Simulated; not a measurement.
**RbH: frozen-core PAW against all-electron methods**

```xyz
2
Lattice="0.0000 3.0185 3.0185 3.0185 0.0000 3.0185 3.0185 3.0185 0.0000" Properties=species:S:1:pos:R:3 pbc="T T T"
Rb    0.0000    0.0000    0.0000
H     3.0185    3.0185    3.0185
```

Atoms are numbered in the order listed.

The cell is COD entry 9008709, as deposited and not checked against the literature; nothing was relaxed.

Levels of theory: DFT, PBE, PAW with the program's default frozen-core files, scalar-relativistic; DFT, PBE, all-electron PAW with datasets made for the crystal, scalar-relativistic; DFT, PBE, all-electron LAPW, scalar-relativistic.

For PAW: a Γ-centred 9×9×9 k mesh, Fermi–Dirac smearing of 0.01 eV, cutoff 420 eV, no spin polarisation. The crystal-made all-electron datasets (AE datasets) take a cutoff of 200 eV at this cell. LAPW targets a basis error of 1 meV/atom. The runs share mesh, smearing and spin set-up. Plane-wave (PAW) pressures include the program's estimate of the Pulay term.

Stress and pressure are positive in compression.

Levels count from the top of the valence band.

```
                      quantity     PAW  AE datasets    LAPW
                pressure (GPa)    0.08         0.08    0.08
                 band gap (eV)   2.918        2.918   2.918
highest filled level at Γ (eV)  -1.832       -1.832  -1.832
  lowest empty level at Γ (eV)   6.717        6.716   6.716
highest filled level at W (eV)  -0.392       -0.392  -0.392
  lowest empty level at W (eV)   4.952        4.952   4.952
highest filled level at X (eV)  -0.722       -0.722  -0.722
  lowest empty level at X (eV)   4.582        4.582   4.582
```

PAW's pressure differs from the LAPW value by about 0.01 GPa or less.

Timing: 3 timed runs behind this (inputs of 2 atoms) took 4 to 9.2 s of wall time each, on one thread of Intel Xeon Platinum 8488C (Sapphire Rapids). Launch command: `dft run input.yaml --threads 1 --pin off --max-ram 2048MiB --backend cpu --events-out ev --progress --plain --runs-dir out`. The hosts were shared with other jobs. The program was a development build.
